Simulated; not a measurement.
Wanted: an ASE script for a run.

```yaml
Task: elastic constants
Functional: BLYP
Dispersion: D3(BJ)
Potentials_or_basis: built-in PAW
Cutoff: 420 eV
Density_cutoff: 1680 eV
k_mesh: 4 × 4 × 4
Occupations: methfessel-paxton, width 0.05 eV
Spin: no spin polarisation
Driver: calculator
Delta: 0.005
Atoms_under_strain: clamped
```

The structure of CsI lies in CsI.cif:

```cif
data_CsI
_cell_length_a 5.52261887
_cell_length_b 5.52261887
_cell_length_c 5.52261887
_cell_angle_alpha 60.00000000
_cell_angle_beta 60.00000000
_cell_angle_gamma 60.00000000
_space_group_name_H-M_alt 'P1'
_space_group_name_Hall 'P 1'
_space_group_IT_number 1
loop_
_space_group_symop_operation_xyz
'x,y,z'
loop_
_atom_site_label
_atom_site_type_symbol
_atom_site_symmetry_multiplicity
_atom_site_Wyckoff_symbol
_atom_site_fract_x
_atom_site_fract_y
_atom_site_fract_z
_atom_site_occupancy
Cs1 Cs 1 a 0.0000000000 0.0000000000 0.0000000000 1
I1 I 1 a 0.5000000000 0.5000000000 0.5000000000 1
```

The cell comes from a database or a generator and needn't be the stable form of this composition.

These files were run (other wordings do the same):

run.py

```python
import json

import ase.io
import numpy as np
from ase.calculators.calculator import CalculationFailed, Calculator
from ase.stress import full_3x3_to_voigt_6_stress
from ase.units import GPa

import dft as az

class DftCalculator(Calculator):
    implemented_properties = ["energy", "free_energy", "forces", "stress", "magmom"]

    def calculate(self, atoms, properties, system_changes):
        super().calculate(atoms, properties, system_changes)
        structure = atoms.copy()
        structure.set_constraint()
        structure.set_momenta(None)
        structure.set_masses(None)
        outcome = (
            az.Crystal.from_ase(structure)
            .calculation()
            .basis(xc_grid=2)
            .kpoints(4, 4, 4)
            .functional("blyp", dispersion="d3bj")
            .pseudopotentials(kind="paw")
            .scf(tolerance=2e-10)
            .occupations(method="methfessel_paxton", width=0.05)
            .forces()
            .stress()
            .run(threads=2)
        )
        if not outcome.report["converged"]:
            raise CalculationFailed("SCF not converged")
        report = outcome.report
        self.results = {
            "free_energy": report["lagrangian_ev"],
            "energy": report["lagrangian_ev"],
            "forces": np.array(report["forces_ev_ang"]),
            "stress": -GPa * full_3x3_to_voigt_6_stress(report["stress_gpa"]),
            "magmom": report["magnetization_mub"],
        }

np.set_printoptions(precision=5, suppress=True, linewidth=110)
atoms = ase.io.read("CsI.cif")
atoms.info.pop("occupancy", None)
atoms.calc = DftCalculator()
cell = atoms.cell[:].copy()
pairs = [(0, 0), (1, 1), (2, 2), (1, 2), (0, 2), (0, 1)]
C = np.zeros((6, 6))
for j, (a, b) in enumerate(pairs):
    stress = []
    for e in (0.005, -0.005):
        strain = np.eye(3)
        strain[a, b] += e if a == b else e / 2
        strain[b, a] = strain[a, b]
        atoms.set_cell(cell @ strain, scale_atoms=True)
        stress.append(atoms.get_stress())
    C[:, j] = (stress[0] - stress[1]) / (2 * 0.005) / GPa
print("clamped-ion stress-strain coefficients (GPa, Voigt)", C.round(1), sep="\n")
print(f"Voigt bulk modulus {(C[:3, :3].sum()) / 9:.1f} GPa")
json.dump({"C": C.tolist()}, open("results.json", "w"))
```

Potentials or basis: built-in PAW.

Run with:

```console
$ python run.py
```

Results of the run:

```yaml
Voigt_bulk_modulus: 8 GPa
```

Caveat: the potentials were made for another functional, which shifts forces and pressure.

It took 17 s on 2 threads of Arm Neoverse V2, with other jobs on the host, peak memory 0.54 GiB.
